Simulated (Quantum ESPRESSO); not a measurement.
A run of Quantum ESPRESSO 7.5:

File pw.in:

```
&CONTROL
  calculation = 'scf'
  prefix = 'pwscf'
  outdir = './tmp'
  pseudo_dir = './pseudo'
  tprnfor = .true.
  tstress = .true.
  disk_io = 'low'
/
&SYSTEM
  ibrav = 0
  celldm(1) = 8
  nat = 3
  ntyp = 2
  ecutwfc = 56
  ecutrho = 448
  nbnd = 19
  occupations = 'smearing'
  smearing = 'fd'
  degauss = 0.00367493
/
&ELECTRONS
  conv_thr = 6d-10
  electron_maxstep = 120
  mixing_beta = 0.5
/
ATOMIC_SPECIES
Ta   180.9479 ta_pbesol_v1.uspp.F.UPF
Se    78.9710 se_pbesol_v1.uspp.F.UPF
CELL_PARAMETERS alat
  0.8290813564398   0.0000000000000   0.0000000000000
 -0.4145406782317   0.7180055164822   0.0000000000000
  0.0000000000000   0.0000000000000   1.5589292948619
ATOMIC_POSITIONS crystal
Ta     0.0000000000    0.0000000000    0.0000000000
Se     0.3333333333    0.6666666667    0.2466072700
Se     0.6666666667    0.3333333333    0.7533927300
K_POINTS automatic
9 9 4 0 0 0
```

bands.in

```
&CONTROL
  calculation = 'bands'
  prefix = 'pwscf'
  outdir = './tmp'
  pseudo_dir = './pseudo'
  disk_io = 'low'
  verbosity = 'high'
/
&SYSTEM
  ibrav = 0
  celldm(1) = 8
  nat = 3
  ntyp = 2
  ecutwfc = 56
  ecutrho = 448
  nbnd = 19
  occupations = 'smearing'
  smearing = 'fd'
  degauss = 0.00367493
/
&ELECTRONS
  conv_thr = 1d-08
  electron_maxstep = 120
  mixing_beta = 0.5
  diago_full_acc = .true.
  startingwfc = 'random'
/
ATOMIC_SPECIES
Ta   180.9479 ta_pbesol_v1.uspp.F.UPF
Se    78.9710 se_pbesol_v1.uspp.F.UPF
CELL_PARAMETERS alat
  0.8290813564398   0.0000000000000   0.0000000000000
 -0.4145406782317   0.7180055164822   0.0000000000000
  0.0000000000000   0.0000000000000   1.5589292948619
ATOMIC_POSITIONS crystal
Ta     0.0000000000    0.0000000000    0.0000000000
Se     0.3333333333    0.6666666667    0.2466072700
Se     0.6666666667    0.3333333333    0.7533927300
K_POINTS crystal
60
 0.0000000000  0.0000000000  0.0000000000 1
 0.0625000000  0.0000000000  0.0000000000 1
 0.1250000000  0.0000000000  0.0000000000 1
 0.1875000000  0.0000000000  0.0000000000 1
 0.2500000000  0.0000000000  0.0000000000 1
 0.3125000000  0.0000000000  0.0000000000 1
 0.3750000000  0.0000000000  0.0000000000 1
 0.4375000000  0.0000000000  0.0000000000 1
 0.5000000000  0.0000000000  0.0000000000 1
 0.4583333333  0.0833333333  0.0000000000 1
 0.4166666667  0.1666666667  0.0000000000 1
 0.3750000000  0.2500000000  0.0000000000 1
 0.3333333333  0.3333333333  0.0000000000 1
 0.3000000000  0.3000000000  0.0000000000 1
 0.2666666667  0.2666666667  0.0000000000 1
 0.2333333333  0.2333333333  0.0000000000 1
 0.2000000000  0.2000000000  0.0000000000 1
 0.1666666667  0.1666666667  0.0000000000 1
 0.1333333333  0.1333333333  0.0000000000 1
 0.1000000000  0.1000000000  0.0000000000 1
 0.0666666667  0.0666666667  0.0000000000 1
 0.0333333333  0.0333333333  0.0000000000 1
 0.0000000000  0.0000000000  0.0000000000 1
 0.0000000000  0.0000000000  0.1666666667 1
 0.0000000000  0.0000000000  0.3333333333 1
 0.0000000000  0.0000000000  0.5000000000 1
 0.0555555556  0.0000000000  0.5000000000 1
 0.1111111111  0.0000000000  0.5000000000 1
 0.1666666667  0.0000000000  0.5000000000 1
 0.2222222222  0.0000000000  0.5000000000 1
 0.2777777778  0.0000000000  0.5000000000 1
 0.3333333333  0.0000000000  0.5000000000 1
 0.3888888889  0.0000000000  0.5000000000 1
 0.4444444444  0.0000000000  0.5000000000 1
 0.5000000000  0.0000000000  0.5000000000 1
 0.4666666667  0.0666666667  0.5000000000 1
 0.4333333333  0.1333333333  0.5000000000 1
 0.4000000000  0.2000000000  0.5000000000 1
 0.3666666667  0.2666666667  0.5000000000 1
 0.3333333333  0.3333333333  0.5000000000 1
 0.3030303030  0.3030303030  0.5000000000 1
 0.2727272727  0.2727272727  0.5000000000 1
 0.2424242424  0.2424242424  0.5000000000 1
 0.2121212121  0.2121212121  0.5000000000 1
 0.1818181818  0.1818181818  0.5000000000 1
 0.1515151515  0.1515151515  0.5000000000 1
 0.1212121212  0.1212121212  0.5000000000 1
 0.0909090909  0.0909090909  0.5000000000 1
 0.0606060606  0.0606060606  0.5000000000 1
 0.0303030303  0.0303030303  0.5000000000 1
 0.0000000000  0.0000000000  0.5000000000 1
 0.5000000000  0.0000000000  0.5000000000 1
 0.5000000000  0.0000000000  0.3750000000 1
 0.5000000000  0.0000000000  0.2500000000 1
 0.5000000000  0.0000000000  0.1250000000 1
 0.5000000000  0.0000000000  0.0000000000 1
 0.3333333333  0.3333333333  0.0000000000 1
 0.3333333333  0.3333333333  0.1666666667 1
 0.3333333333  0.3333333333  0.3333333333 1
 0.3333333333  0.3333333333  0.5000000000 1
```

Potentials or basis: GBRV 1.5 PBEsol.

Command:

```console
$ OMP_NUM_THREADS=1 mpirun -n 2 pw.x -nk 2 -in pw.in > pw.out
$ OMP_NUM_THREADS=1 mpirun -n 2 pw.x -nk 2 -in bands.in > bands.out
```

Hardware: 2 MPI ranks on Intel(R) Xeon(R) Platinum 8488C (Sapphire Rapids), on a shared host.

Q: How long does it take, and how much memory?

A: Run time: 96 s on 2 MPI ranks on Intel(R) Xeon(R) Platinum 8488C (Sapphire Rapids) (shared host), peak memory 0.66 GiB a rank. Counts: scf iterations 9, k pools 2, bands 19, k points 43, g dense 76237.
